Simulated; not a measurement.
Runs of the program on LuC2. Symmetry: I4/mmm, No. 139, tetragonal system. The conventional cell has a = 3.566 Å, b = 3.566 Å, c = 6.058 Å, α = 90.00°, β = 90.00°, γ = 90.00°. Around Lu (site symmetry 4/mmm) lie 10 C at 2.38 to 2.60 Å. C (site symmetry 4mm) is surrounded by 1 C at 1.31 Å. The cell comes from a database or a generator and needn't be the stable form of this composition.

| level | gap on the mesh (eV) | pressure (GPa) | relaxed volume (Å³/atom) |
| --- | --- | --- | --- |
| PBEsol+D3(BJ) | none | 0.0 | 12.00 |
| PBEsol+D3(BJ)-ATM | none | 0.0 | 12.05 |
| PBEsol+D4 | none | 0.0 | (a) |
| PBEsol | none | 0.0 | 12.31 |

Alike in all rows: task relaxation of cell and atoms; potentials or basis built-in PAW; no spin polarisation; cell relaxed; k mesh 10 × 10 × 10; cutoff (eV) 420; smearing fermi-dirac 0.05 eV.

**Question.** Fill in the values left out.

**Answer.** (a) 12.14.

Caveats: the plane-wave basis is chosen anew once the cell has moved, so the energies of steps on either side of that aren't comparable; the PAW data sets come from PBE, with cores solved anew for the run's functional, which leaves a small shift of forces and pressure; pairwise dispersion overbinds metals, which lowers pressure and volume (some runs).

A k mesh can miss the band edges, and the runs leave out spin-orbit coupling on Lu.

A gap of «none» marks a metal or a gap under the smearing width.

Timing: 4 timed runs behind this (inputs of 3 atoms) needed 22 to 25 s of wall time each, on 2 threads of Arm Neoverse V2. Of these: PBEsol+D4 cell relaxation, 22 s; PBEsol+D3(BJ) cell relaxation, 24 s; PBEsol cell relaxation, 25 s. This isn't a like-for-like benchmark. The hosts were shared with other jobs. The program was a development build.
